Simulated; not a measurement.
Input of a run:

File input.yaml:

```yaml
crystal:
  lattice:
    - [3.99680262, 0.0, 0.0]
    - [0.0, 2.26940313, 3.0597332]
    - [0.0, -2.26940313, 3.0597332]
  atoms:
    - { symbol: La, position: [0.0, 0.00053969, 0.00053969] }
    - { symbol: Ni, position: [0.5, 0.61157844, 0.61157844], spin: 1.0 }
    - { symbol: C, position: [0.5, 0.15180245, 0.45107842] }
    - { symbol: C, position: [0.5, 0.45107842, 0.15180245] }
hamiltonian:
  xc: pbesol
  pseudopotentials: { kind: paw }
magnetization:
  spin_polarized: true
kpoints:
  mp_grid: { grid: [5, 5, 5] }
scf:
  occupations: { method: fermi_dirac, width: 0.05 }
phonons:
  method: dfpt
```

Potentials or basis: built-in PAW.

Launch:

```sh
$ dft run input.yaml --threads 2 --pin off --max-ram 5632MiB --backend cpu --events-out ev --progress --plain --runs-dir out
```

(1) What does it give for the highest phonon frequency at Γ?

(2) Predict the band gap on the k mesh.

(3) Estimate the net moment.

(4) Predict the absolute moment.

## Answers

(1) 1379 cm⁻¹.

(2) none (metal or under the smearing width).

(3) 0.00 μB per cell.

(4) 0.00 μB per cell.

Timing: the PBEsol phonon run behind this needed 43 s of wall time on 2 threads of Intel Xeon 6975P-C (Granite Rapids), with a peak memory of 0.73 GiB. The host was shared with other jobs. The program was a development build.
